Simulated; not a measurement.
YOBr (P4/nmm) from a database structure, relaxed with r2SCAN+rVV10. Y has 4 O at 2.22 Å and 4 Br at 3.16 Å; Br has 4 Y at 3.16 Å; O has 4 Y at 2.22 Å.

Space group P4/nmm:1 (No. 129). a = 3.833 Å, b = 3.833 Å, c = 8.206 Å, α = 90.00°, β = 90.00°, γ = 90.00°
```json
{"atom": "Y", "site": "2c", "symmetry": "4mm", "x": "0.0000", "y": "0.5000", "z": "0.1372"}
{"atom": "Br", "site": "2c", "symmetry": "4mm", "x": "0.0000", "y": "0.5000", "z": "0.6646"}
{"atom": "O", "site": "2a", "symmetry": "-4m2", "x": "0.0000", "y": "0.0000", "z": "0.0000"}
```

The questions ask for values computed with a PAW code on this geometry. (Simulation; no magnetic order is allowed.)

Task: Is there a gap with LDA, and of what kind?

Result: LDA gives a direct gap of 4.15 eV at Γ.

Task: What does PBE+SOC give for the gap (6×6×4 mesh)?

Result: With PBE+SOC the gap is 4.28 eV and direct, at Γ. Spin-orbit coupling itself accounts for -0.107 eV. The gap differs by +0.14 eV from LDA's.

Task: Estimate the gap with r2SCAN0 on 4×4×2.

Result: The r2SCAN0 gap is direct at Γ: 6.71 eV. The gap differs by +2.56 eV from LDA's.

Task: What are ε∞ and the Born charges with r2SCAN?

Result: ε∞: 4.14 along x and y, 3.60 along z. Born charges, averaged over directions: Y +3.79, Br -1.25, O -2.54 e.

Task: What fraction of exact exchange does the dielectric-dependent hybrid take (1/ε∞ of PBE, averaged over directions)?

Result: 0.234.

Only the levels marked +SOC include spin-orbit coupling.

The meshes of the hybrids are coarse, so their gaps aren't converged to the digits shown.

Run times: 9 timed runs behind this (inputs of 6 atoms) took 2.5 to 87 s of wall time each (median 22 s), on 4 threads of Arm Neoverse V1. Of these: LDA single point, 2.5 s; PBE band structure, 4.3 s; r2SCAN+rVV10 relaxation, 22 s; r2SCAN0 single point, 57 s. The times give a sense of scale, and aren't a controlled comparison. The hosts were shared, and the program was a development build.
